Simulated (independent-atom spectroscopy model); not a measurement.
# Electron backscattering and penetration of Ga₄GeO₈

Material: Ga₄GeO₈, density 5.651 g/cm³ (from a cell in the Crystallography Open Database). Simulated by single-scattering Monte Carlo in a thick homogeneous target (6000 tracks per energy, so values carry statistical noise): Dirac partial-wave elastic cross sections of free atoms and continuous slowing down by the Joy-Luo formula, without straggling or secondary electrons. Tracks are followed down to 3 % of the beam energy or 100 eV, whichever is larger.

Beam tilt 0° from the normal.

| beam (keV) | backscatter coefficient | mean exit energy / beam energy | depth holding 99 % of tracks (nm) | median deposition depth (nm) | radius holding 90 % of exits (nm) |
| --- | --- | --- | --- | --- | --- |
| 5 | 0.25 | 0.66 | 160 | 54 | 93 |
| 30 | 0.26 | 0.67 | 3200 | 1100 | 1900 |
| 50 | 0.24 | 0.66 | 7600 | 2500 | 4500 |

Run: 1.8 s of CPU time on 1 thread of Intel(R) Xeon(R) Processor @ 2.60GHz (shared host), peak memory 0.87 GiB.
